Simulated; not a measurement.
**ZrNi: strain energy, fitted**

ZrNi, Cmcm, a = 3.254 Å, b = 9.877 Å, c = 4.021 Å. The structure is a COD entry; whether it is the stable form wasn't checked. The program: PBEsol, PAW, 420 eV, Γ-centred 12×4×10 mesh on 8 atoms, Gaussian smearing 0.10 eV; no spin polarisation. Series: strain along c alone, the other axes held, atoms relaxed; x is the strain in per cent. y is the free energy over the unstrained cell, V0 = 16.155 Å³/atom.

```tsv
x (%)	y (meV/atom)
-3.0	10.26
-2.0	?
-1.0	1.05
0.0	0.00
1.0	1.13
2.0	4.30
3.0	9.41
```

Fit y = c2 x² + c3 x³ to the other rows, turn c2 into a modulus, and predict the missing energy.

Least squares on the rows shown. y = 1.094 x² − 0.01540 x³. In eV per unit strain² c2 is 10.94; this is C33 with relaxed ions (E = ½ C33 V0 ε²): 2 × 10.94 × 160.2 / (16.155) = 217 GPa. The unstrained cell keeps some stress along the strain, worth a slope of 0.06 meV/atom per %, which the form leaves out. At x = -2.0 the fit asked for gives 4.50 meV/atom. The run gave 4.42 meV/atom, so the fit is 0.08 meV/atom too high, within twice the rms miss on the fitted rows (0.04 meV/atom).

Wall time of the runs with 8 atoms in the input, where recorded: PBEsol single point, 52 s on one thread of Arm Neoverse V2; PBEsol relaxation (6 runs), 3.6 to 5.9 min each on one thread of Arm Neoverse V1. This isn't a like-for-like benchmark. The hosts were shared with other jobs. The program was a development build.
